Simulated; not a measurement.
NiO: a scan of SCF settings

NiO is taken as a measured crystal structure (space group Fm-3m), 2 atoms in the cell. Source: COD entry 4329323; the sample's temperature and pressure aren't taken into account, and it need not be the stable phase.

```xyz
2
Lattice="0.0000 2.0893 2.0893 2.0893 0.0000 2.0893 2.0893 2.0893 0.0000" Properties=species:S:1:pos:R:3 pbc="T T T"
O     2.0893    2.0893    2.0893
Ni    0.0000    0.0000    0.0000
```

Atoms are numbered from 1 in the order listed.

Method: DFT, PBE, PAW, plane waves, scalar-relativistic in a development build ahead of 0.2.0.

```
Plane-wave cutoff : 420 eV
k-point mesh      : 8×8×8 (Γ-centred)
Occupations       : Fermi–Dirac smearing, 0.03 eV
Spin              : off
```

The starting density is a sum of atomic densities corrected by a trained network, so it is already close to self-consistency.

A semilocal functional without U tends to delocalise d and f electrons, and can give a metal where the real compound is an insulator. Spin is off, though the compound may be magnetic.

The run was started with:
```sh
dft run input.yaml --threads 2 --pin off --max-ram 5120MiB --backend cpu --events-out ev --progress --plain --runs-dir out
```

Machine: 2 threads of Arm Neoverse V1 (shared host).

One run per row. The search for lower states is off throughout, and rows that name a mixer don't switch to direct minimisation unless they say so. “A, then B” is a new run with the settings A changed by B. Counts include iterations that the program adds to test a close or to solve more bands, and some failed runs stop two short of their limit.

| settings | iteration limit | outcome | wall time (s) | result against the default run |
| --- | --- | --- | --- | --- |
| default SCF settings | default | converged in 6 iterations | 1.2 | reference |
| direct minimisation | 150 | converged in 4 iterations | 0.96 | the same free energy |
| k-point mesh 4x4x4 | 80 | converged in 6 iterations | 0.36 | free energy shifted by +90.7 meV/atom, pressure 0.5 GPa against -2.2 |
| Gaussian smearing, width 2.0 eV | 80 | converged in 7 iterations | 0.56 | free energy shifted by -993 meV/atom, zero-width estimate shifted by -171 meV/atom, so these numbers say nothing of the material, pressure 13.1 GPa against -2.2 |
| linear mixing, β 0.9, no preconditioner | 80 | not converged after 80 iterations | 17 | cycles |
| linear mixing, β 0.9, no preconditioner, then Kerker preconditioner added | 80 | not converged after 80 iterations | 6.9 | cycles |
| linear mixing, β 0.9, no preconditioner, then mixing history raised to 8 | 80 | converged in 6 iterations | 0.53 | the same free energy |
| linear mixing, β 0.9, no preconditioner, then β lowered to 0.225 | 80 | converged in 13 iterations | 0.63 | the same free energy |
| linear mixing, β 0.9, no preconditioner, then a switch to direct minimisation allowed after 20 iterations, with a limit of 80 | 80 | converged in 28 iterations | 7.8 | the same free energy |
| fixed occupations | 80 | converged in 7 iterations | 0.64 | free energy shifted by +178 meV/atom, zero-width estimate shifted by +175 meV/atom, but the bands overlap, so whole fillings don't suit this cell, pressure 0.4 GPa against -2.2 |
| Broyden, β 0.5, preconditioner local Kerker | 80 | converged in 7 iterations | 0.53 | the same free energy |
| Anderson, β 0.5, history 4, no preconditioner | 80 | converged in 7 iterations | 0.52 | the same free energy |
| Broyden, β 0.7, preconditioner Resta | 80 | converged in 6 iterations | 0.51 | the same free energy, Resta's filter was dropped, as the levels read as a metal's, so the mixing went unfiltered |
| 1 band beyond the filled ones | 80 | converged in 6 iterations | 1.2 | the same free energy |
| linear mixing, β 0.05, no preconditioner | 80 | converged in 61 iterations | 1.6 | the same free energy |

With the default settings (MSR1 mixing, preconditioner none) the run converges, with no gap on the k-mesh. At the default threshold and band count the same state takes 4 iterations at best (“direct minimisation”) and 61 at worst (“linear mixing, β 0.05, no preconditioner”). 2 of 15 runs gave no result.
